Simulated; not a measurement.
# BiO (R3m): equation of state

How stiff is BiO in PBE, and what volume does it want? The cell is scaled to several volumes.

Program: an electronic-structure code. These are calculated values, not measurements. Logs are shortened: lines on timing, memory, paths and dates and some standing lists are left out, and cuts for length are marked.

### Step 1. The structure

Symmetry: R3m, No. 160, trigonal system. Conventional cell: a = 4.000 Å, b = 4.000 Å, c = 9.367 Å, α = 90.00°, β = 90.00°, γ = 120.00°. Bi (site symmetry 3m) has 4 O at 2.41 to 2.44 Å as nearest neighbours. Around O (site symmetry 3m) lie 4 Bi at 2.41 to 2.44 Å.

The cell comes from a database or a generator and needn't be the stable form of this composition.

### Step 2. Equation of state, PBE

Potentials or basis: all-electron LAPW, scalar-relativistic.

This step only gathers the single runs of the series.

What came out:

```
Equilibrium volume                        : 21.75 Å³/atom
Bulk modulus at fixed shape and positions : 78 GPa
Pressure derivative of the bulk modulus   : 4.5
```

Energy against volume, from the lowest point:
```csv
volume (Å³/atom),energy (meV/atom)
20.332,25.22
20.765,11.62
21.197,3.40
21.630,0.00
22.063,0.92
22.495,5.71
22.928,13.99
```

Caveat: the cell was scaled at fixed shape and fractional positions, which overstates the stiffness of a crystal with free parameters, most of all of layers and chains.

Timing: a run of the PBE equation of state behind this (2 atoms in its input) needed 13 min of wall time on one thread of Intel Xeon at 2.5 GHz (Skylake/Cascade Lake). The host was shared with other jobs. The program was a development build.
